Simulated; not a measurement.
A plane-wave DFT run (scalar-relativistic PAW potentials unless the input names others): input and command.

```yaml
crystal:
  lattice:
    - [0.0, 4.16841754, 4.16841754]
    - [4.16841754, 0.0, 4.16841754]
    - [4.16841754, 4.16841754, 0.0]
  atoms:
    - { symbol: Cs, position: [0.75, 0.75, 0.75] }
    - { symbol: Cs, position: [0.25, 0.25, 0.25] }
    - { symbol: Na, position: [0.5, 0.5, 0.5] }
    - { symbol: Sc, position: [0.0, 0.0, 0.0] }
    - { symbol: Cl, position: [0.7571425974, 0.2428574026, 0.2428574026] }
    - { symbol: Cl, position: [0.2428574026, 0.2428574026, 0.7571425974] }
    - { symbol: Cl, position: [0.2428574026, 0.7571425974, 0.7571425974] }
    - { symbol: Cl, position: [0.2255846608, 0.7744153392, 0.2255846608] }
    - { symbol: Cl, position: [0.7744153392, 0.2255846608, 0.7744153392] }
    - { symbol: Cl, position: [0.7571425974, 0.7571425974, 0.2428574026] }
basis:
  ecutwfc: 420
kpoints:
  mp_grid: { grid: [4, 4, 4] }
hamiltonian:
  xc: pbesol
scf:
  occupations: { method: gaussian, width: 0.05 }
  max_iter: 50
output:
  forces: true
  eigenvalues: true
  stress: true
```

```bash
dft run input.yaml --threads 2 --pin off --max-ram 5120MiB --backend cpu --events-out ev --progress --plain --runs-dir out
```

Abridged log:
```
Basis set: ecut = 420 eV, 2741 PW (Γ), exchange–correlation on 80×80×80 points (8 copies of the dense FFT grid, shifted against one another)
Bands: 50, of which v1, the nominal top of the filled ones, is band 40 counted from 1 (39 counted from 0)
Symmetry: 16 space group operations
k-points: 13 of 64
SCF iter   1: F=—  HF=-21121.619333 eV  |F-HF|=—  |Δ(HF+E_count)|=         —  Δρ=1.13e-2  dr2=5.18e-1  ethr=1.77e-3  ⟨swp⟩=9.1  Hψ=3306  notcnv=0  defer=6
SCF iter   2: F=—  HF=-21121.496314 eV  |F-HF|=—  |Δ(HF+E_count)|=   1.23e-1  Δρ=4.23e-3  dr2=2.71e-2  ethr=6.47e-4  ⟨swp⟩=2.9  Hψ=1044  notcnv=0  defer=56
SCF iter   3: F=—  HF=-21121.491781 eV  |F-HF|=—  |Δ(HF+E_count)|=   4.53e-3  Δρ=1.76e-3  dr2=4.20e-3  ethr=3.39e-5  ⟨swp⟩=2.0  Hψ=977  notcnv=0  defer=43
automatic band count: iteration 3 solves 49 bands in place of 50: the levels show a gap, and the empty bands left out lie too high to hold charge; the band table lists the bands solved (type scf.n_extra_bands for more)
SCF iter   4: F=—  HF=-21121.491428 eV  |F-HF|=—  |Δ(HF+E_count)|=   3.54e-4  Δρ=3.48e-4  dr2=1.76e-4  ethr=5.25e-6  ⟨swp⟩=2.0  Hψ=918  notcnv=0  defer=43
SCF iter   5: F=—  HF=-21121.491417 eV  |F-HF|=—  |Δ(HF+E_count)|=   1.07e-5  Δρ=7.31e-5  dr2=5.73e-6  ethr=2.20e-7  ⟨swp⟩=2.0  Hψ=1029  notcnv=0  defer=43
SCF iter   6: F=—  HF=-21121.491422 eV  |F-HF|=—  |Δ(HF+E_count)|=   4.88e-6  Δρ=1.16e-5  dr2=1.22e-7  ethr=7.16e-9  ⟨swp⟩=2.0  Hψ=1150  notcnv=0  defer=43
SCF iter   7: F=-21121.491422 eV  HF=-21121.491422 eV  |F-HF|=4.84e-9  |Δ(HF+E_count)|=   2.76e-8  Δρ=3.03e-6  dr2=8.31e-9  ethr=1.25e-10  ⟨swp⟩=11.0  Hψ=2806  notcnv=0
SCF 1 converged in 7 iterations: F = -21121.491422 eV  dr2 = 8.31e-9
SCF converged after 7 iterations
Free energy (F): -21121.491422 eV
Harris-Foulkes:  -21121.491422 eV  (|F-HF|=4.84e-9)
Internal energy: -21121.491422 eV  (E = F + TS)
E sigma→0 (E₀):  -21121.491422 eV
Fermi energy:    13.664960 eV
--- Forces (eV/Å), atoms counted from 1 ---
  atom   1  Cs     0.00000000     0.00000000     0.00000000
  atom   2  Cs     0.00000000     0.00000000     0.00000000
  atom   3  Na     0.00000000     0.00000000     0.00000000
  atom   4  Sc     0.00000000     0.00000000     0.00000000
  atom   5  Cl     5.80768911     0.00000000     0.00000000
  atom   6  Cl     0.00000000     0.00000000     5.80768911
  atom   7  Cl    -5.80768911     0.00000000     0.00000000
  atom   8  Cl     0.00000000    13.51338382     0.00000000
  atom   9  Cl     0.00000000   -13.51338382     0.00000000
  atom  10  Cl     0.00000000     0.00000000    -5.80768911
--- Stress (GPa, compression-positive) ---
       90.915172       0.000000       0.000000
        0.000000     108.265683       0.000000
        0.000000       0.000000      90.915172
  P = ⅓ Tr σ = 96.6987 GPa (966.987 kbar)
```

**Question.** The run was meant for a cell not far from equilibrium. Find the fault.

**Answer.** The fault is a lattice far too small (lattice vectors times 0.800). Setting it back cures it. The run converged all the same, with an energy at zero smearing 2.3 eV/atom above the reference's, pressure 96.70 GPa, largest force 13.513 eV/Å, gap on the mesh 2.70 eV, so convergence alone doesn't show that an input is right. A reference run of the cell with lattice vectors 0.0000 5.2105 5.2105; 5.2105 0.0000 5.2105; 5.2105 5.2105 0.0000 Å and the atoms in their places converged with pressure 0.31 GPa, largest force 0.908 eV/Å, gap on the mesh 3.91 eV.

Time: 2.8 s on 2 threads of Intel(R) Xeon(R) Platinum 8488C (Sapphire Rapids) (shared host), peak memory 0.62 GiB.